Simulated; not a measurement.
Input, command and steps of a relaxation.

```yaml
crystal:
  lattice:
    - [3.3770601858, 0.0, 0.0]
    - [0.0, 3.3770601858, 0.0]
    - [0.0, 0.0, 3.3770601858]
  atoms:
    - { symbol: Hf, position: [0.5, 0.5, 0.5] }
    - { symbol: Pd, position: [0.0, 0.0, 0.0] }
basis:
  ecutwfc: 420
kpoints:
  mp_grid: { grid: [12, 12, 12] }
hamiltonian:
  xc: pbe
scf:
  occupations: { method: gaussian, width: 0.1 }
output:
  forces: true
  stress: true
  eigenvalues: true
  write_density: true
  write_potential: true
  elf: true
  volumetric_format: npy
relax:
  adjacent_minimum: "off"
  f_tol: 0.01
  max_steps: 60
  cell: { stress_tol: 0.1 }
```

```bash
dft run input.yaml --threads 1 --pin off --max-ram 1331MiB --backend cpu --events-out ev --progress --plain --runs-dir out
```

Level of theory: DFT PBE, scalar-relativistic, plane waves, PAW.

Of 5 frames 5 are shown, positions in Å and forces in eV/Å; the SCF threshold varies from step to step. Steps run on the plane waves of an earlier cell, with a Pulay correction in the pressure. The basis is chosen afresh for the last frame, the zero of the energies, and at times for earlier ones too; energy and pressure step there, also at an unchanged geometry. The mark taken_back stands on steps that the optimiser undid.

```xyz
2
Lattice="3.3771 0.0000 0.0000 0.0000 3.3771 0.0000 0.0000 0.0000 3.3771" Properties=species:S:1:pos:R:3:forces:R:3 pbc="T T T" step=1 free_energy_over_end_meV_per_atom=14.17 pressure_GPa=-5.62
Hf    1.6885    1.6885    1.6885    0.0000    0.0000    0.0000
Pd    0.0000    0.0000    0.0000    0.0000    0.0000    0.0000
2
Lattice="3.2400 0.0000 0.0000 0.0000 3.2400 0.0000 0.0000 0.0000 3.2400" Properties=species:S:1:pos:R:3:forces:R:3 pbc="T T T" step=2 free_energy_over_end_meV_per_atom=61.87 pressure_GPa=14.69 taken_back
Hf    1.6200    1.6200    1.6200    0.0000    0.0000    0.0000
Pd    0.0000    0.0000    0.0000    0.0000    0.0000    0.0000
2
Lattice="3.3368 0.0000 0.0000 0.0000 3.3368 0.0000 0.0000 0.0000 3.3368" Properties=species:S:1:pos:R:3:forces:R:3 pbc="T T T" step=3 free_energy_over_end_meV_per_atom=0.01 pressure_GPa=-0.79
Hf    1.6684    1.6684    1.6684    0.0000    0.0000    0.0000
Pd    0.0000    0.0000    0.0000    0.0000    0.0000    0.0000
2
Lattice="3.3309 0.0000 0.0000 0.0000 3.3309 0.0000 0.0000 0.0000 3.3309" Properties=species:S:1:pos:R:3:forces:R:3 pbc="T T T" step=4 free_energy_over_end_meV_per_atom=-0.27 pressure_GPa=-0.02
Hf    1.6655    1.6655    1.6655    0.0000    0.0000    0.0000
Pd    0.0000    0.0000    0.0000    0.0000    0.0000    0.0000
2
Lattice="3.3309 0.0000 0.0000 0.0000 3.3309 0.0000 0.0000 0.0000 3.3309" Properties=species:S:1:pos:R:3:forces:R:3 pbc="T T T" step=5 free_energy_over_end_meV_per_atom=0.00 pressure_GPa=0.00
Hf    1.6655    1.6655    1.6655    0.0000    0.0000    0.0000
Pd    0.0000    0.0000    0.0000    0.0000    0.0000    0.0000
```

Spin–orbit coupling is left out, which can shift energies with elements as heavy as these.

Run time: the PBE cell relaxation behind this (2 atoms in its input) took 52 s of wall time on one thread (processor not recorded). The program was a development build.
